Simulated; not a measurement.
**HfTe2: further runs on the relaxed cell**

One table from this session's results is given with a row withheld; the runs are named, their logs left out.

Method: DFT PBE+D3(BJ), scalar-relativistic, plane waves, PAW.

2 further runs of the same task are left out: 2 set aside as unsound or not needed.

## The system as given

The structure is trigonal, space group P-3m1 (No. 164). The conventional cell has a = 3.889 Å, b = 3.889 Å, c = 6.569 Å, α = 90.00°, β = 90.00°, γ = 120.00°. Hf (site symmetry -3m) has 6 Te at 2.87 Å as nearest neighbours. Around Te (site symmetry 3m) lie 3 Hf at 2.87 Å.

Coordinates:

```cif
data_structure
_symmetry_space_group_name_H-M 'P 1'
_symmetry_Int_Tables_number 1
_cell_length_a 3.8886
_cell_length_b 3.8886
_cell_length_c 6.5688
_cell_angle_alpha 90.000
_cell_angle_beta 90.000
_cell_angle_gamma 120.000
_cell_volume 86.02
loop_
_atom_site_label
_atom_site_type_symbol
_atom_site_fract_x
_atom_site_fract_y
_atom_site_fract_z
_atom_site_occupancy
Hf1 Hf 0.00000 0.00000 0.00000 1
Te1 Te 0.33333 0.66667 0.27278 1
Te2 Te 0.66667 0.33333 0.72722 1
```

It goes back to an entry of the Materials Project.

It is the result of an earlier relaxation at this level (volume 28.67 Å³/atom; gap on the mesh: none (metal)).

The first run:

input.yaml

```yaml
crystal:
  lattice:
    - [3.8886405009, 0.0, 0.0]
    - [-1.9443202505, 3.36766146, 0.0]
    - [0.0, 0.0, 6.5687985133]
  atoms:
    - { symbol: Hf, position: [0.0, 0.0, 0.0] }
    - { symbol: Te, position: [0.3333333333, 0.6666666667, 0.2727777165] }
    - { symbol: Te, position: [0.6666666667, 0.3333333333, 0.7272222835] }
basis:
  ecutwfc: 420
kpoints:
  mp_grid: { grid: [12, 12, 6] }
  band_path:
    path:
      - [[0.0, 0.0, 0.0], [0.5, 0.0, 0.0], [0.33333333, 0.33333333, 0.0], [0.0, 0.0, 0.0], [0.0, 0.0, 0.5], [0.5, 0.0, 0.5], [0.33333333, 0.33333333, 0.5], [0.0, 0.0, 0.5]]
      - [[0.5, 0.0, 0.5], [0.5, 0.0, 0.0]]
      - [[0.33333333, 0.33333333, 0.5], [0.33333333, 0.33333333, 0.0]]
    npoints: 14
hamiltonian:
  xc: pbe
  dispersion: d3bj
scf:
  occupations: { method: gaussian, width: 0.1 }
  n_extra_bands: 7
output:
  forces: true
  stress: true
  eigenvalues: true
  populations: true
  dos: { projected: true, de: 0.02, nscf_kmesh: { grid: [18, 18, 9] } }
  bader: true
```

Launch:

```bash
> dft run input.yaml --threads 2 --pin off --max-ram 5120MiB --backend cpu --events-out ev --progress --plain --runs-dir out
```

Among the steps run: Electronic structure at the relaxed geometry; Relaxing with PBEsol; Relaxing with LDA; Relaxing with PBE.

One of the session's tables, all rows but one given; the rest of the session is left out.

It belongs to the step «Relaxed cells side by side». 

```
functional  a (Å)  b (Å)  c (Å)  volume (Å³/atom)
PBE+D3(BJ)  3.889  3.889  6.569             28.67
    PBEsol  3.877  3.877  6.614             28.69
       LDA      ?      ?      ?                 ?
       PBE  3.977  3.977  7.167             32.73
```

Estimate the missing values for LDA.

**Answer.** a (Å): 3.838; b (Å): 3.838; c (Å): 6.500; volume (Å³/atom): 27.64. In the column «a (Å)» it is the lowest.
